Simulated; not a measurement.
This is a zone-centre phonon calculation by perturbation theory with the program on SrO (started from an entry of an open crystallographic database); the level of theory is PBEsol. The cell was relaxed beforehand with PBEsol.

```yaml
crystal:
  lattice:
    - [0.0, 2.5612507335, 2.5612507335]
    - [2.5612507335, 0.0, 2.5612507335]
    - [2.5612507335, 2.5612507335, 0.0]
  atoms:
    - { symbol: Sr, position: [0.5, 0.5, 0.5] }
    - { symbol: O, position: [0.0, 0.0, 0.0] }
kpoints:
  mp_grid: { grid: [8, 8, 8] }
hamiltonian:
  xc: pbesol
scf:
  occupations: { method: fixed }
phonons:
  method: dfpt
  dielectric: true
  qpoints: [[0, 0, 0]]
  rigid_motions: translations
```

The output follows, shortened, with numbered blanks.
```
Pseudopotential: Sr, paw, valence charge 10, recommended cutoff 420 eV (normal)
Pseudopotential: O, paw, valence charge 6, recommended cutoff 420 eV (normal)
Functional definition: PBEsol
Crystal: 2 atoms, lattice volume = 33.604 Å³
[1]
Bands: 12, of which v1, the nominal top of the filled ones, is band 8 counted from 1 (7 counted from 0)
[2]
SCF 1 converged in 8 iterations: F = -4056.115562 eV  dr2 = 3.38e-12
SCF 1 converged in 4 iterations: F = -4056.117951 eV  dr2 = 2.64e-8
Free energy (F): -4056.115562 eV
Fermi energy:    7.887293 eV
--- Per-component energies (eV) ---
  E_band       = -57.305817
  E_kinetic    = 422.316606
  E_local      = -857.606861
  E_nonlocal   = 251.844735
  E_hartree    = 230.359671
  E_xc         = -246.567930
  E_vxc        = -257.731576
  E_paw        = -2796.430624
  E_vpaw       = -76.850508
  E_ewald      = -1060.203200
  E_core_change = 0.169635
--- Phonons (Γ-DFPT): 2 representative perturbations + reference, on 59 of 512 k-points ---
  Γ frequencies (cm⁻¹): 0.00 0.00 0.00 202.73 202.73 202.73
  ε∞ (high-frequency dielectric tensor):
[3]
  ε⁰ (static dielectric tensor: ions relaxed, cell fixed):
       19.765795     0.000000     0.000000
        0.000000    19.765795     0.000000
        0.000000     0.000000    19.765795
  ε⁰ − ε∞ (ionic part):
[4]
  Born effective charges Z* (e; rows j = field, columns β = displacement):
    site 0:
         2.45696    0.00000    0.00000
         0.00000    2.45696    0.00000
         0.00000    0.00000    2.45696
    site 1:
        -2.45696    0.00000    0.00000
         0.00000   -2.45696    0.00000
         0.00000    0.00000   -2.45696
  ε∞ is read to err by 9.5e-3, Z* by 1.2e-2 e
  optical modes at Γ without the LO–TO term, one row a degenerate level:
      ω (cm⁻¹)  modes    IR ((D/Å)²/amu)
        202.73      3            30.8834
  optical modes at Γ + LO–TO along q̂ = [1.0000, 0.0000, 0.0000]:
      ω (cm⁻¹)  modes    IR ((D/Å)²/amu)
        202.73      2            20.5889
        458.30      1            10.2945
  optical modes at Γ + LO–TO along q̂ = [0.0000, 1.0000, 0.0000]: as above
  optical modes at Γ + LO–TO along q̂ = [0.0000, 0.0000, 1.0000]: as above
```

**Question.** Give the withheld lines. They hold ε∞ (with the ionic part, where printed), cutoff and plane waves at Γ, the symmetry found.

**Answer.**
```
[1]
Basis set: ecut = 420 eV, 645 PW (Γ)
[2]
Symmetry: 48 space group operations
[3]
        3.867688     0.000000     0.000000
        0.000000     3.867688     0.000000
        0.000000     0.000000     3.867688
[4]
       15.898107     0.000000     0.000000
        0.000000    15.898107     0.000000
        0.000000     0.000000    15.898107
```

The optical mode at Γ lies at 203 cm⁻¹ without the longitudinal term. With the long-range field the highest mode reaches 458 cm⁻¹. The clamped-ion dielectric constant comes out as 3.87 in all directions. With the ions relaxed, ε⁰ is 19.8 in all directions. Born charges, averaged over directions: Sr +2.46, O -2.46 e.

Run as `dft run input.yaml --threads 2 --pin off --max-ram 2211MiB --backend cpu --events-out ev --progress --plain --runs-dir out`. Wall time 7 s on 2 threads of Intel(R) Xeon(R) 6975P-C (Granite Rapids), with other jobs on the host; peak host memory 0.5 GiB.

Calculated for a static, non-magnetic cell.
